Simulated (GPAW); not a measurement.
Runs of GPAW 26.7.0 on Ti2GeC. Symmetry: P6_3/mmc, No. 194, hexagonal system. Conventional cell: a = 3.087 Å, b = 3.087 Å, c = 12.916 Å, α = 90.00°, β = 90.00°, γ = 120.00°. Ge (site symmetry -6m2) is surrounded by 6 Ti at 2.74 Å and 6 Ge at 3.09 Å. Ti (site symmetry 3m) has 3 C at 2.12 Å as nearest neighbours. C (site symmetry -3m) is surrounded by 6 Ti at 2.12 Å. The cell is a database's computed one.

| task | level | potentials or basis | k mesh | cutoff (eV) | maxiter | convergence | band path | band points | gap on the mesh (eV) | pressure (GPa) | largest force (eV/Å) |
| --- | --- | --- | --- | --- | --- | --- | --- | --- | --- | --- | --- |
| single point | LDA | the program's PAW data sets (release 1.2.1) made for this functional, pw | 8 × 8 × 2 | 600 | 120 | default | - | - | none | -8.5 | (b) |
| single point | PBEsol | PAW data sets generated in the run's folder for this functional, pw | 10 × 10 × 2 | 800 | 150 | - | - | - | none | -3.9 | 0.22 |
| band structure | PBEsol | PAW data sets generated in the run's folder for this functional, pw | 7 × 7 × 2 | 800 | 150 | - | GMKGALHA,LM,KH | 100 | - | -3.7 | 0.06 |
| band structure | LDA | the program's PAW data sets (release 1.2.1) made for this functional, pw | 7 × 7 × 2 | 800 | 150 | - | GMKGALHA,LM,KH | 100 | - | (a) | 0.21 |

Alike in all rows: no spin polarisation; cell as given; smearing fermi-dirac 0.05 eV.

**Question.** Estimate the missing entries.

**Answer.** (a) -8.2; (b) 0.25.

Caveats: the cutoff is short for stress and forces, so pressures can be off by a GPa or more (some runs).

A k mesh can miss the band edges, and the runs leave out spin-orbit coupling on Ge.

A gap of «none» marks a metal or a gap under the smearing width.

Wall-clock times with 8 atoms in the input: LDA single point, 98 s; PBEsol single point, 3.1 min; LDA band structure, 9.7 min; PBEsol band structure, 9.7 min. They ran on one thread of Arm Neoverse V2. The times give a sense of scale, and aren't a controlled comparison. The hosts were shared, so the times are rough.
